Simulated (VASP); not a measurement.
# Ti2O (P-3m1) in VASP: further runs

Runs on Ti2O. Level: PBE. Tasks: single point.

All numbers are computed with VASP 6.6.1; they aren't measurements. Logs are shortened: lines on timing, memory, paths and dates and some standing lists are left out, and cuts for length are marked.

**1. The structure**

It takes space group P-3m1 (No. 164, trigonal). Conventional cell: a = 2.919 Å, b = 2.919 Å, c = 4.713 Å, α = 90.00°, β = 90.00°, γ = 120.00°. Ti (site symmetry 3m) is surrounded by 3 O at 2.14 Å. O (site symmetry -3m) is surrounded by 6 Ti at 2.14 Å.

**2. Single point, PBE**

INCAR reads:

```
ADDGRID = F ; ALGO = Normal
EDIFF = 1E-6 ; ENCUT = 1100
GGA = PE ; ISIF = 2
ISMEAR = 0 ; LASPH = T
LCHARG = F ; LREAL = F
LWAVE = F ; NELM = 100
PREC = Accurate ; SIGMA = 0.05
```

KPOINTS reads:

```
k-points
0
Gamma
  8 8 4
```

POSCAR reads:

```
Ti2O
1.0
    2.9194000000      0.0000000000      0.0000000000
   -1.4597000000      2.5282745638      0.0000000000
    0.0000000000      0.0000000000      4.7130000000
Ti O
2 1
Direct
    0.3122740000      0.6520910000      0.7058380000
    0.6844540000      0.3305170000      0.2873400000
   -0.0178690000     -0.0046390000      0.0063140000
```

Potentials or basis: VASP PAW PBE potentials, release 64 (Ti_sv, O_h).

Started as:

```sh
cat potpaw_PBE.64/Ti_sv/POTCAR potpaw_PBE.64/O_h/POTCAR > POTCAR
mpirun -np 1 vasp_std > vasp.out
```

OUTCAR:

```text
EDIFF = 1E-6
   ENCUT = 1100
   GGA = PE
   ISIF = 2
   ISMEAR = 0
   LASPH = T
   LREAL = F
   NELM = 100
   PREC = Accurate

 Found    132 irreducible k-points:

 Following reciprocal coordinates:
            Coordinates               Weight
  0.000000  0.000000  0.000000      1.000000
  0.125000  0.000000  0.000000      2.000000
  0.000000  0.125000  0.000000      2.000000
 -0.125000  0.125000  0.000000      2.000000
  0.250000  0.000000  0.000000      2.000000
  0.000000  0.250000  0.000000      2.000000
   k-points           NKPTS =    132   k-points in BZ     NKDIM =    132   number of bands    NBANDS=     19
   number of dos      NEDOS =    301   number of ions     NIONS =      3
   total plane-waves  NPLWV =  55296
   dimension x,y,z NGX =    32 NGY =   32 NGZ =   54
   dimension x,y,z NGXF=    64 NGYF=   64 NGZF=  108
   ions per type =               2   1
   NGX,Y,Z   is equivalent  to a cutoff of  18.22, 18.22, 19.05 a.u.
   NGXF,Y,Z  is equivalent  to a cutoff of  36.44, 36.44, 38.10 a.u.
 SYSTEM =  unknown system
   PREC   = accura    normal or accurate (medium, high low for compatibility)
   ISTART =      0    job   : 0-new  1-cont  2-samecut
   ICHARG =      2    charge: 1-file 2-atom 10-const
   ISPIN  =      1    spin polarized calculation?
   LNONCOLLINEAR =      F non collinear calculations
   LSORBIT =      F    spin-orbit coupling
   LASPH  =      T    aspherical Exc in radial PAW
   ENCUT  = 1100.0 eV  80.85 Ry    8.99 a.u.   7.89  7.89 12.75*2*pi/ulx,y,z
   NELM   =    100;   NELMIN=  2; NELMDL= -5     # of ELM steps
   EDIFF  = 0.1E-05   stopping-criterion for ELM
[... 12 lines left out ...]
   EMIN   =  10.00;   EMAX   =-10.00  energy-range for DOS
   EFERMI =   0.00;   METHOD = LEGACY
   ISMEAR =     0;   SIGMA  =   0.05  broadening in eV -4-tet -1-fermi 0-gaus
   EFERMI_NEDOS =   21; number of points for ismear=-14 and -15
   IALGO  =     38    algorithm
[... 12 lines left out ...]
   LRPA    =     F    only Hartree local field effects (RPA)
 non-spin polarized calculation
 Gauss-broadening in eV      SIGMA  =   0.05
  energy-cutoff  :     1100.00
  volume of cell :       34.79
 maximum number of plane-waves:      2902
   NGX = 15   NGY = 15   NGZ = 25

 number of electron      30.0000000 magnetization

 Free energy of the ion-electron system (eV)
  ---------------------------------------------------
  ext. energy  EPLUGINS =         0.00000000
  ---------------------------------------------------
  free energy    TOTEN  =       -25.68972790 eV

  energy without entropy =      -25.68889898  energy(sigma->0) =      -25.68931344

 E-fermi :  10.7238     XC(G=0): -12.5039

 val. band max:       10.6931365600   @ k =   0.3750   0.0000   0.5000
 cond. band min:      10.7258985204   @ k =   0.0000   0.3750   0.5000
 fundamental gap:      0.0327619603
 Fermi energy:        10.7237725037

 k-point     1 :       0.0000    0.0000    0.0000
  band No.  band energies     occupation
      1     -46.5497      2.00000
      2     -46.3122      2.00000
      3     -23.3052      2.00000
      4     -22.5088      2.00000
      5     -22.4631      2.00000
      6     -22.3520      2.00000
[... 11 lines left out ...]
     18      11.3625      0.00000
     19      11.4608      0.00000

 k-point     2 :       0.1250    0.0000    0.0000
  band No.  band energies     occupation
      1     -46.5292      2.00000
      2     -46.3091      2.00000
      3     -23.2593      2.00000
      4     -22.6207      2.00000
      5     -22.4975      2.00000
      6     -22.3960      2.00000
[... 11 lines left out ...]
     18      11.5241      0.00000
     19      11.8769      0.00000

 k-point     3 :       0.0000    0.1250    0.0000
  band No.  band energies     occupation
      1     -46.5303      2.00000
      2     -46.3079      2.00000
      3     -23.2617      2.00000
      4     -22.5998      2.00000
      5     -22.5161      2.00000
      6     -22.4084      2.00000
[... 11 lines left out ...]
     18      11.7474      0.00000
     19      11.8093      0.00000

 k-point     4 :      -0.1250    0.1250    0.0000
  band No.  band energies     occupation
      1     -46.5307      2.00000
      2     -46.3075      2.00000
      3     -23.2625      2.00000
      4     -22.5915      2.00000
      5     -22.5248      2.00000
      6     -22.4123      2.00000
[... 11 lines left out ...]
     18      11.7272      0.00000
     19      11.8108      0.00000

 k-point     5 :       0.2500    0.0000    0.0000
  band No.  band energies     occupation
      1     -46.4757      2.00000
      2     -46.3053      2.00000
      3     -23.1484      2.00000
      4     -22.8374      2.00000
      5     -22.5743      2.00000
      6     -22.5678      2.00000
[... 11 lines left out ...]
     18      12.1554      0.00000
     19      12.4142      0.00000

 k-point     6 :       0.0000    0.2500    0.0000
  band No.  band energies     occupation
      1     -46.4805      2.00000
      2     -46.3001      2.00000
      3     -23.1572      2.00000
      4     -22.8213      2.00000
      5     -22.5861      2.00000
      6     -22.5768      2.00000
[... 11 lines left out ...]
     18      12.2881      0.00000
     19      12.4794      0.00000

 [... further k-points ...]
[... 5 lines left out ...]
  --------------------------------------------------------------------------------------
  -------------------------------------------------------------------------------------
  Total        2.1739974      1.9664087      4.6396588      0.1613541      0.1100689      0.0414009
  in kB      100.1277177     90.5668118    213.6885950      7.4314788      5.0694415      1.9067993
  external PRESSURE =     134.7943749 kB  Pullay stress =       0.0000000 kB

 VOLUME and BASIS-vectors are now :
 -----------------------------------------------------------------------------
  energy-cutoff  :     1100.00
  volume of cell :       34.79
      direct lattice vectors                 reciprocal lattice vectors
     2.919400000  0.000000000  0.000000000     0.342536138  0.197763331  0.000000000
    -1.459700000  2.528274564  0.000000000     0.000000000  0.395526662  0.000000000
     0.000000000  0.000000000  4.713000000     0.000000000  0.000000000  0.212179079

 POSITION                                       TOTAL-FORCE (eV/Angst)
 -----------------------------------------------------------------------------------
     -0.04020      1.64867      3.32661         0.179100      0.155336      2.797737
      1.51574      0.83564      1.35423        -0.536459     -0.046977     -2.224123
      1.41430      2.51655      0.02976         0.357359     -0.108359     -0.573614
 -----------------------------------------------------------------------------------
    total drift:                                0.000012     -0.000308      0.000313

  FREE ENERGIE OF THE ION-ELECTRON SYSTEM (eV)
  ---------------------------------------------------
  free  energy   TOTEN  =       -25.6897279016 eV

  energy  without entropy=      -25.6888989816  energy(sigma->0) =      -25.68931344
```

Run time: 1.8 min. Hardware: 1 thread of Intel Xeon 6975P-C (Granite Rapids), shared host; peak memory 0.4 GiB.

The run converged, but some of its settings lie outside the range that counts as converged, so its numbers aren't taken as properties of the crystal.

What came out:

* Free energy: -25.6897 eV
* Pressure: 13.5 GPa
* Largest force: 2.808 eV/Å
* Band gap on the k mesh: none (metal or under the smearing width)

Caveat: semilocal functionals often make such compounds metallic where correlation or magnetic order opens a gap, which also shifts bond lengths.

**3. Single point, PBE**

INCAR: that of step 2 with these lines changed.

```diff
@@ -1,3 +1,3 @@
 ADDGRID = F ; ALGO = Normal
-EDIFF = 1E-6 ; ENCUT = 1100
+EDIFF = 1E-6 ; ENCUT = 900
 GGA = PE ; ISIF = 2
```

KPOINTS reads:

```
k-points
0
Gamma
  9 9 5
```

POSCAR reads:

```
Ti2O
1.0
    2.9194000000      0.0000000000      0.0000000000
   -1.4597000000      2.5282745638      0.0000000000
    0.0000000000      0.0000000000      4.7130000000
Ti O
2 1
Direct
    0.3333333333      0.6666666667      0.7212600000
    0.6666666667      0.3333333333      0.2787400000
    0.0000000000      0.0000000000      0.0000000000
```

Potentials or basis: VASP PAW PBE potentials, release 64 (Ti_sv, O_h).

Started as:

```sh
cat potpaw_PBE.64/Ti_sv/POTCAR potpaw_PBE.64/O_h/POTCAR > POTCAR
mpirun -np 1 vasp_std > vasp.out
```

It took 36 s on 1 thread of Intel Xeon 6975P-C (Granite Rapids), shared host; peak memory 0.24 GiB.

These settings aren't checked as converged: the numbers below hold their error.

Results:

```
Free energy            : -25.9371 eV
Pressure               : 11.8 GPa
Largest force          : 1.092 eV/Å
Band gap on the k mesh : none (metal or under the smearing width)
```

Caveat: the cutoff is under 1.25 times the usual one of these potentials, so pressure, stress and relaxed cells hold a basis-set (Pulay) error; semilocal functionals often make such compounds metallic where correlation or magnetic order opens a gap, which also shifts bond lengths; forces of over 1 eV/Å show positions far from the minimum, so gaps and moduli don't describe the material at rest.

**4. Single point, PBE**

INCAR is that of step 3.

KPOINTS is that of step 3.

POSCAR reads:

```
Ti2O
1.0
    2.9194000000      0.0000000000      0.0000000000
   -1.4597000000      2.5282745638      0.0000000000
    0.0000000000      0.0000000000      4.7130000000
Ti O
2 1
Direct
    0.3122740000      0.6520910000      0.7058380000
    0.6844540000      0.3305170000      0.2873400000
   -0.0178690000     -0.0046390000      0.0063140000
```

Potentials or basis: VASP PAW PBE potentials, release 64 (Ti_sv, O_h).

Started as:

```sh
cat potpaw_PBE.64/Ti_sv/POTCAR potpaw_PBE.64/O_h/POTCAR > POTCAR
mpirun -np 1 vasp_std > vasp.out
```

OUTCAR:

```text
EDIFF = 1E-6
   ENCUT = 900
   GGA = PE
   ISIF = 2
   ISMEAR = 0
   LASPH = T
   LREAL = F
   NELM = 100
   PREC = Accurate

 Found    203 irreducible k-points:

 Following reciprocal coordinates:
            Coordinates               Weight
  0.000000  0.000000  0.000000      1.000000
  0.111111  0.000000  0.000000      2.000000
  0.000000  0.111111  0.000000      2.000000
 -0.111111  0.111111  0.000000      2.000000
  0.222222 -0.000000  0.000000      2.000000
  0.000000  0.222222  0.000000      2.000000
   k-points           NKPTS =    203   k-points in BZ     NKDIM =    203   number of bands    NBANDS=     19
   number of dos      NEDOS =    301   number of ions     NIONS =      3
   total plane-waves  NPLWV =  43200
   dimension x,y,z NGX =    30 NGY =   30 NGZ =   48
   dimension x,y,z NGXF=    60 NGYF=   60 NGZF=   96
   ions per type =               2   1
   NGX,Y,Z   is equivalent  to a cutoff of  17.08, 17.08, 16.93 a.u.
   NGXF,Y,Z  is equivalent  to a cutoff of  34.17, 34.17, 33.86 a.u.
 SYSTEM =  unknown system
   PREC   = accura    normal or accurate (medium, high low for compatibility)
   ISTART =      0    job   : 0-new  1-cont  2-samecut
[... 50 lines left out ...]
  ext. energy  EPLUGINS =         0.00000000
  ---------------------------------------------------
  free energy    TOTEN  =       -25.69113683 eV

  energy without entropy =      -25.68974227  energy(sigma->0) =      -25.69043955

 E-fermi :  10.7079     XC(G=0): -12.5042

 val. band max:       10.7070472176   @ k =   0.0000   0.1111   0.0000
 cond. band min:      10.7179808750   @ k =   0.0000   0.0000   0.4000
 fundamental gap:      0.0109336574
 Fermi energy:        10.7078897954

 k-point     1 :       0.0000    0.0000    0.0000
  band No.  band energies     occupation
      1     -46.5497      2.00000
      2     -46.3121      2.00000
      3     -23.3036      2.00000
      4     -22.5096      2.00000
      5     -22.4638      2.00000
      6     -22.3495      2.00000
[... 109 lines left out ...]
      6     -22.5419      2.00000
[... 11 lines left out ...]
     18      12.1483      0.00000
     19      12.3651      0.00000

 [... further k-points ...]
[... 5 lines left out ...]
  --------------------------------------------------------------------------------------
  -------------------------------------------------------------------------------------
  Total        2.1255810      1.8685953      4.5932209      0.1999407      0.1038279      0.0226063
  in kB       97.8978077     86.0618236    211.5498103      9.2086596      4.7819976      1.0411765
  external PRESSURE =     131.8364806 kB  Pullay stress =       0.0000000 kB

 VOLUME and BASIS-vectors are now :
 -----------------------------------------------------------------------------
  energy-cutoff  :      900.00
  volume of cell :       34.79
      direct lattice vectors                 reciprocal lattice vectors
     2.919400000  0.000000000  0.000000000     0.342536138  0.197763331  0.000000000
    -1.459700000  2.528274564  0.000000000     0.000000000  0.395526662  0.000000000
     0.000000000  0.000000000  4.713000000     0.000000000  0.000000000  0.212179079

 POSITION                                       TOTAL-FORCE (eV/Angst)
 -----------------------------------------------------------------------------------
     -0.04020      1.64867      3.32661         0.173453      0.160851      2.850824
      1.51574      0.83564      1.35423        -0.543405     -0.051908     -2.269604
      1.41430      2.51655      0.02976         0.369952     -0.108943     -0.581220
 -----------------------------------------------------------------------------------
    total drift:                                0.000179     -0.000641      0.000941

  FREE ENERGIE OF THE ION-ELECTRON SYSTEM (eV)
  ---------------------------------------------------
  free  energy   TOTEN  =       -25.6911368283 eV

  energy  without entropy=      -25.6897422658  energy(sigma->0) =      -25.69043955
```

OSZICAR:

```text
N       E                     dE             d eps       ncg     rms          rms(c)
DAV:   1     0.415840262259E+03    0.41584E+03   -0.21965E+04  7722   0.290E+03
DAV:   2     0.417334176487E+02   -0.37411E+03   -0.36635E+03  7765   0.651E+02
DAV:   3    -0.257442365690E+02   -0.67478E+02   -0.65497E+02 14230   0.191E+02
DAV:   4    -0.293804081230E+02   -0.36362E+01   -0.36145E+01  9787   0.522E+01
DAV:   5    -0.295933821828E+02   -0.21297E+00   -0.21262E+00 12479   0.997E+00    0.176E+01
DAV:   6    -0.259013685746E+02    0.36920E+01   -0.22893E+01 10142   0.487E+01    0.639E+00
DAV:   7    -0.256956167850E+02    0.20575E+00   -0.26267E+00 12040   0.151E+01    0.330E+00
DAV:   8    -0.257375318655E+02   -0.41915E-01   -0.72795E-01 12061   0.139E+01    0.235E+00
DAV:   9    -0.256856566585E+02    0.51875E-01   -0.44558E-01 10854   0.919E+00    0.109E+00
DAV:  10    -0.256899000799E+02   -0.42434E-02   -0.62346E-02 12383   0.382E+00    0.240E-01
DAV:  11    -0.256910351408E+02   -0.11351E-02   -0.75134E-03 10227   0.101E+00    0.976E-02
DAV:  12    -0.256911391054E+02   -0.10396E-03   -0.11626E-03 12474   0.445E-01    0.518E-02
DAV:  13    -0.256911407550E+02   -0.16496E-05   -0.17008E-04 10595   0.146E-01    0.195E-02
DAV:  14    -0.256911389796E+02    0.17754E-05   -0.28501E-05 12013   0.731E-02    0.613E-03
DAV:  15    -0.256911368644E+02    0.21152E-05   -0.47629E-06  9014   0.323E-02    0.205E-03
DAV:  16    -0.256911368283E+02    0.36124E-07   -0.45146E-07  5429   0.822E-03
   1 F= -.25691137E+02 E0= -.25690440E+02  d E =-.139456E-02
```

stdout:

```text
POSCAR found type information on POSCAR TiO
 POSCAR found :  2 types and       3 ions
 scaLAPACK will be used
 LDA part: xc-table for (Slater+PW92), standard interpolation
 POSCAR, INCAR and KPOINTS ok, starting setup
 FFT: planning ... GRIDC
 FFT: planning ... GRID_SOFT
 FFT: planning ... GRID
 WAVECAR not read
 entering main loop
```

Wall time 2.5 min (1 thread of Intel Xeon 6975P-C (Granite Rapids), shared host); peak memory 0.41 GiB.

The run converged, but some of its settings lie outside the range that counts as converged, so its numbers aren't taken as properties of the crystal.

Results:

| Quantity | Value |
| --- | --- |
| Free energy | -25.6911 eV |
| Pressure | 13.2 GPa |
| Largest force | 2.861 eV/Å |
| Band gap on the k mesh | none (metal or under the smearing width) |

Caveat: the cutoff is under 1.25 times the usual one of these potentials, so pressure, stress and relaxed cells hold a basis-set (Pulay) error; semilocal functionals often make such compounds metallic where correlation or magnetic order opens a gap, which also shifts bond lengths.

**5. For comparison**

An earlier run on the cell as given: functional PBE; potentials or basis VASP PAW PBE potentials, release 64 (Ti_sv, O); cutoff 520 eV; k mesh 10 × 10 × 6; occupations fermi-dirac, width 0.05 eV; no spin polarisation.

* Pressure: 12.1 GPa
* Largest force: 1.061 eV/Å
* Band gap on the k mesh: none (metal or under the smearing width)
